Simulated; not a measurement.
A run of the program:

The input input.yaml:

```yaml
crystal:
  lattice:
    - [2.99455485, 0.0, 0.0]
    - [0.0, 2.99455485, 0.0]
    - [0.0, 0.0, 2.99455485]
  atoms:
    - { symbol: Ir, position: [0.5, 0.5, 0.5] }
    - { symbol: Al, position: [0.0, 0.0, 0.0] }
hamiltonian:
  xc: pbe
  pseudopotentials: { kind: paw }
  dispersion: d4
kpoints:
  mp_grid: { grid: [9, 9, 9] }
scf:
  occupations: { method: fermi_dirac, width: 0.05 }
output:
  forces: true
  stress: true
  eigenvalues: true
relax:
  f_tol: 0.01
  max_steps: 40
  cell: { stress_tol: 0.05 }
```

Potentials or basis: built-in PAW.

Launch:

```bash
$ dft run input.yaml --threads 2 --pin off --max-ram 5632MiB --backend cpu --events-out ev --progress --plain --runs-dir out
```

Hardware: 2 threads of Arm Neoverse V2 (shared host).

Q: Estimate the wall time of this run.

A: Wall time 2.7 s on 2 threads of Arm Neoverse V2 (shared host), peak memory 0.21 GiB. Counts: scf iterations 27, plane waves 485, k points 35, bands 14, ion steps 4.
